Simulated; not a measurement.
**SbAs: do energies and stresses tell the same story?**

Theory: DFT PBE+D3(BJ), scalar-relativistic, plane waves, PAW.

Cutoff 420 eV; k points 12×12×12 on the computed 2-atom cell (Γ-centred); Gaussian smearing, width 0.10 eV; no spin polarisation.

Relaxed cell: R3m, a = 4.059 Å, b = 4.059 Å, c = 10.513 Å, α = 90.00°, β = 90.00°, γ = 120.00°, 2 atoms in the primitive cell. Whether it is the stable form of this composition wasn't checked.

Energies at zero smearing and pressures from the stress tensor, at volumes with shape and atoms relaxed:
```tsv
V (Å³/atom)	E − E(first) (meV/atom)	P (GPa)
22.002	0.00	9.01
22.752	-35.49	6.10
23.502	-58.51	3.68
24.252	-70.89	1.64
25.003	-74.60	0.01
25.753	-71.36	-1.37
26.503	-62.64	-2.41
27.503	-44.73	-3.37
```

Question: Check P = −dE/dV between neighbouring volumes, and get the bulk modulus from the pressures alone.

Answer: With 1 eV/Å³ = 160.2 GPa:
```csv
middle V (Å³/atom),−ΔE/ΔV (GPa),mean P (GPa)
22.377,7.580,7.558
23.127,4.917,4.893
23.877,2.646,2.664
24.627,0.792,0.826
25.378,-0.691,-0.679
26.128,-1.864,-1.887
27.003,-2.868,-2.890
```

The two differ by 0.03 GPa at most. The mean of two end pressures misses the average over a step by about ΔV² P″/12, up to 0.04 GPa here; with that taken off 0.07 GPa remains, from the smearing term (the stress is the derivative of the free energy), the finite cutoff, the mesh or the relaxation's tolerance. Around V = 25.003 Å³/atom, the two neighbours give B = −V ΔP/ΔV = 25.003 × 3.01 / 1.500 = 50.2 GPa, against B0 = 48.5 GPa from the Birch–Murnaghan fit of the energies.

Wall-clock times with 2 atoms in the input, where recorded: PBE+D3(BJ) cell relaxation, 33 s on 2 threads of Intel Xeon 6975P-C (Granite Rapids); PBE+D3(BJ) single point, 76 s on one thread of Arm Neoverse V2; PBE+D3(BJ) fixed-volume relaxation (7 runs), 61 to 95 s each on one thread of Arm Neoverse V2. The times give a sense of scale, and aren't a controlled comparison. The hosts were shared, so the times are rough. The program was a development build.
